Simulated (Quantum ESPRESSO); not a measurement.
Crystal: Al2O3.

```
Al O
1.0
     2.88432    0.00000    0.00000
    -1.44216    2.49790    0.00000
     0.00000    0.00000    9.33675
Al O
2 3
Direct
  0.00000 0.00000 0.85001
  0.00000 0.00000 0.14999
  0.33333 0.66667 0.77768
  0.66667 0.33333 0.00000
  0.33333 0.66667 0.22232
```

Measurements of this composition are mostly on another form, of space group No. 167.

| Quantity | Value |
| --- | --- |
| Program | Quantum ESPRESSO 7.5 |
| Task | single point |
| Functional | PBE |
| Potentials or basis | SSSP 1.3 efficiency PBE |
| Cutoff | 748 eV |
| Density cutoff | 5987 eV |
| k mesh | 11 × 11 × 3 |
| Occupations | fermi-dirac, width 0.05 eV |
| Spin | no spin polarisation |

On this cell: pressure 0.5 GPa; largest force 0.088 eV/Å; band gap on the k mesh 4.78 eV, indirect (least direct gap 5.01 eV).

The same run follows on a disturbed copy (atoms moved at random, drawn with an rms of 0.05 Å):

```
Al O
1.0
     2.88432    0.00000    0.00000
    -1.44216    2.49790    0.00000
     0.00000    0.00000    9.33675
Al O
2 3
Direct
  0.99017 0.99557 0.85596
  0.00316 0.00950 0.14878
  0.31498 0.66787 0.78087
  0.65966 0.33433 0.99809
  0.34101 0.67740 0.22111
```

What does the disturbed cell give?

The energy moves by +9.3 meV/atom; pressure 1.3 GPa; largest force 1.229 eV/Å; band gap on the k mesh 4.60 eV, indirect (least direct gap 4.85 eV).

Forces on the atoms (eV/Å):
```
Al  -0.547  0.221 -1.078
Al   0.212  0.084  0.282
O    0.595 -0.247  0.149
O   -0.024  0.036  0.653
O   -0.236 -0.094 -0.007
```

Stress tensor (GPa, compression positive):
```
 0.48 -0.59 -1.61
-0.59 -0.02  0.31
-1.61  0.31  3.39
```

Caveats: an odd mesh through Γ misses points on the zone boundary, where band edges often lie.

Of two timed runs behind this (PBE single point; inputs of 5 atoms), the shorter took 50 s of wall time and the longer 3 min, on one thread of Intel Xeon Platinum 8259CL (Skylake/Cascade Lake). Launch command: `OMP_NUM_THREADS=1 pw.x -in pw.in > pw.out`. The hosts were shared with other jobs.
